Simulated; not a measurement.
# GaAs: equation of state with PBE

The system is GaAs.

```
CELL_PARAMETERS angstrom
3.99359 0.00000 0.00000
-1.99680 3.45855 0.00000
0.00000 0.00000 6.58611
ATOMIC_POSITIONS crystal
As 0.66667 0.33333 0.87402
As 0.33333 0.66667 0.37402
Ga 0.66667 0.33333 0.49998
Ga 0.33333 0.66667 0.99998
```

Measurements of this composition are mostly on another form, of space group No. 216.

```
Program             : unnamed code
Task                : equation of state
Functional          : PBE
Potentials or basis : all-electron LAPW, scalar-relativistic
Basis error allowed : 0.001 eV/atom
k mesh              : 8 × 8 × 4
Occupations         : fermi-dirac, width 0.05 eV
Spin                : no spin polarisation
```

The equilibrium volume is 23.70 Å³/atom. The bulk modulus at fixed shape and positions is 60 GPa and the pressure derivative of the bulk modulus is 4.8.

Energy against volume, from the lowest point:
```tsv
volume (Å³/atom)	energy (meV/atom)
21.377	52.16
21.832	32.38
22.287	17.79
22.742	7.84
23.197	2.07
23.652	0.00
24.106	1.23
```

All runs of the series together: 4.5 min on 2 threads of Intel(R) Xeon(R) Platinum 8259CL CPU @ 2.50GHz (Skylake/Cascade Lake) (shared host).

Caveat: the cell was scaled at fixed shape and fractional positions, which overstates the stiffness of a crystal with free parameters, most of all of layers and chains.
